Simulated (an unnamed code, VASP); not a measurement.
Given: the input of a run of the unnamed code on HfB.

input.yaml

```yaml
crystal:
  lattice:
    - [3.26683333, 0.0, 0.0]
    - [1.633416665, 2.8291606537, 0.0]
    - [1.633416665, 0.9430535512, 2.6673582444]
  atoms:
    - { symbol: Hf, position: [0.5, 0.5, 0.5] }
    - { symbol: B, position: [0.0, 0.0, 0.0] }
hamiltonian:
  xc: lda
  pseudopotentials: { kind: paw }
kpoints:
  mp_grid: { grid: [10, 10, 10] }
scf:
  occupations: { method: gaussian, width: 0.1 }
output:
  forces: true
  stress: true
  eigenvalues: true
```

Potentials or basis: unnamed-code PAW.

Launch:

```bash
$ dft run input.yaml --threads 1 --pin off --max-ram 3584MiB --backend cpu --events-out ev --progress --plain --runs-dir out
```

Task: Set up the same calculation for VASP 6.6.1. Potentials there: VASP PAW LDA potentials, release 64 (Hf_pv, B).

Result: As run (the cutoff follows the program's own potentials):

File INCAR:

```
PREC = Accurate ; ENCUT = 520
EDIFF = 1E-6 ; ISMEAR = 0
SIGMA = 0.1 ; LREAL = False
LASPH = True ; NELM = 80
ALGO = Normal ; ISIF = 2
LWAVE = False ; LCHARG = False
GGA = CA ; NBANDS = 14
```

File KPOINTS:

```
Automatic mesh
0
Gamma
  10 10 10
```

Contents of POSCAR:

```
HfB
1.0
    3.2668333300      0.0000000000      0.0000000000
    1.6334166650      2.8291606537      0.0000000000
    1.6334166650      0.9430535512      2.6673582444
Hf B
1 1
Direct
    0.5000000000      0.5000000000      0.5000000000
    0.0000000000      0.0000000000      0.0000000000
```

Potentials or basis: VASP PAW LDA potentials, release 64 (Hf_pv, B).

Command:

```console
$ cat potpaw_LDA.64/Hf_pv/POTCAR potpaw_LDA.64/B/POTCAR > POTCAR
$ mpirun -np 1 vasp_std > vasp.out
```

Both were run:

|  | VASP | unnamed code | unnamed code less VASP |
| --- | --- | --- | --- |
| gap on the k mesh at the Fermi level (eV) | none | none | - |
| pressure (GPa) | 19.6 | 17.9 | -1.75 |

A gap of «none» marks a metal or a gap that the smearing closes. The two sets of potentials don't hold the same shells in valence.

Caveats: so large a pressure means that the cell lies far from this level's equilibrium, or that cutoff or potentials fall short; the PAW data sets come from PBE, with cores solved anew for the run's functional, which leaves a small shift of forces and pressure (unnamed code). The runs have no spin-orbit coupling, so splittings on Hf are missing.

Time and hardware:

|  | unnamed code | VASP |
| --- | --- | --- |
| wall time | 1.8 s | not given |
| run on | 1 thread | 1 core |
| processor | Intel Xeon at 2.3 GHz | Intel Xeon 6975P-C |
| launch command | `dft run input.yaml --threads 1 --pin off --max-ram 3584MiB --backend cpu --events-out ev --progress --plain --runs-dir out` | `mpirun -np 1 vasp_std > vasp.out` |

Each time is that of a single run on a host shared with other jobs, which can slow it. A run may also have computed things that aren't shown. The unnamed code was a development build.
